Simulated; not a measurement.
# Property card for BaCu13

Computed with DFT PBE, scalar-relativistic, plane waves, PAW.

Plane waves to 420 eV, a k mesh through Γ of 6×6×6 on the computed 28-atom cell and Gaussian smearing (0.10 eV); no spin polarisation.

The structure is relaxed at this level of theory with its symmetry kept. Whether it is the stable form of this composition wasn't checked.

```
Ba Cu
1.0
     0.00000    5.87916    5.87916
     5.87916    0.00000    5.87916
     5.87916    5.87916    0.00000
Ba Cu
2 26
Direct
  0.25000 0.25000 0.25000
  0.75000 0.75000 0.75000
  0.50000 0.50000 0.50000
  0.00000 0.00000 0.00000
  0.79416 0.43532 0.56468
  0.29416 0.70584 0.06468
  0.06468 0.93532 0.29416
  0.29416 0.93532 0.70584
  0.93532 0.29416 0.06468
  0.93532 0.70584 0.29416
  0.06468 0.29416 0.70584
  0.56468 0.43532 0.20584
  0.20584 0.43532 0.79416
  0.43532 0.20584 0.56468
  0.20584 0.79416 0.56468
  0.43532 0.56468 0.79416
  0.56468 0.79416 0.43532
  0.79416 0.20584 0.43532
  0.79416 0.56468 0.20584
  0.06468 0.70584 0.93532
  0.70584 0.29416 0.93532
  0.70584 0.93532 0.06468
  0.29416 0.06468 0.93532
  0.93532 0.06468 0.70584
  0.70584 0.06468 0.29416
  0.56468 0.20584 0.79416
  0.43532 0.79416 0.20584
  0.20584 0.56468 0.43532
```

```
Space group                                                       : Fm-3c (No. 226)
Volume per atom                                                   : 14.52 Å³
Formation energy from the elements' standard states (uncorrected) : -0.022 eV/atom
Kohn–Sham band gap                                                : none (metal)
Density of states at the Fermi level                              : 10.09 states/eV per cell
Löwdin character within 0.5 eV of the Fermi level                 : Cu 4s 47 %, Cu 3d 26 %, unprojected 24 %
Bulk modulus                                                      : 97 GPa
Its pressure derivative                                           : 5.3
```

Spin-orbit coupling is left out, which matters for the bands of heavy elements.

Cost: 9 runs of about 2.5 core-hours in all, on Arm Neoverse V1 (shared hosts).